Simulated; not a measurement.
Write the native input for the program that does the following.

```
Task                                : band structure
Functional                          : PBEsol
Potentials or basis                 : built-in PAW
Cutoff                              : 420 eV (not typed: the program's choice for these potentials)
k mesh                              : 8 × 8 × 8
Occupations                         : fermi-dirac, width 0.05 eV
Spin                                : non-collinear spin, ferromagnetic start, spin-orbit coupling
Starting moments                    : [[0.0, 0.0, 0.0], [2.309, 2.309, 2.309]] μB
Path                                : [["G", "X", "M", "G", "R", "X"], ["M", "R"]]
Points for each segment of the path : 14
```

The system is MnAu.

```
CELL_PARAMETERS angstrom
3.20776 0.00000 0.00000
0.00000 3.20776 0.00000
0.00000 0.00000 3.20776
ATOMIC_POSITIONS crystal
Au 0.00000 0.00000 0.00000
Mn 0.50000 0.50000 0.50000
```

The cell comes from a database or a generator and needn't be the stable form of this composition.

The input as run:

input.yaml

```yaml
crystal:
  lattice:
    - [3.20775807, 0.0, 0.0]
    - [0.0, 3.20775807, 0.0]
    - [0.0, 0.0, 3.20775807]
  atoms:
    - { symbol: Au, position: [0.0, 0.0, 0.0] }
    - { symbol: Mn, position: [0.5, 0.5, 0.5], spin: 3.999, spin_axis: [2.309, 2.309, 2.309] }
hamiltonian:
  xc: pbesol
  pseudopotentials: { kind: paw_fr }
magnetization:
  noncollinear: true
  spin_orbit: true
kpoints:
  mp_grid: { grid: [8, 8, 8] }
  band_path:
    path:
      - [[0.0, 0.0, 0.0], [0.0, 0.5, 0.0], [0.5, 0.5, 0.0], [0.0, 0.0, 0.0], [0.5, 0.5, 0.5], [0.0, 0.5, 0.0]]
      - [[0.5, 0.5, 0.0], [0.5, 0.5, 0.5]]
    npoints: 14
scf:
  occupations: { method: fermi_dirac, width: 0.05 }
  n_extra_bands: 6
output:
  forces: true
  stress: true
  eigenvalues: true
  fatbands: false
```

Potentials or basis: built-in PAW.

Launch:

```console
$ dft run input.yaml --threads 2 --pin off --max-ram 5632MiB --backend cpu --events-out ev --progress --plain --runs-dir out
```

It gave:

* Pressure: -7.1 GPa
* Band gap on the k mesh: none (metal or under the smearing width)
* Net moment: 4.04 μB per cell
* Absolute moment: 4.19 μB per cell

Caveat: the PAW data sets come from PBE, with cores solved anew for the run's functional, which leaves a small shift of forces and pressure; the thresholds are loose for stress.

Run time: 23 s on 2 threads of Intel(R) Xeon(R) Platinum 8375C CPU @ 2.90GHz (Ice Lake) (shared host), peak memory 0.6 GiB.
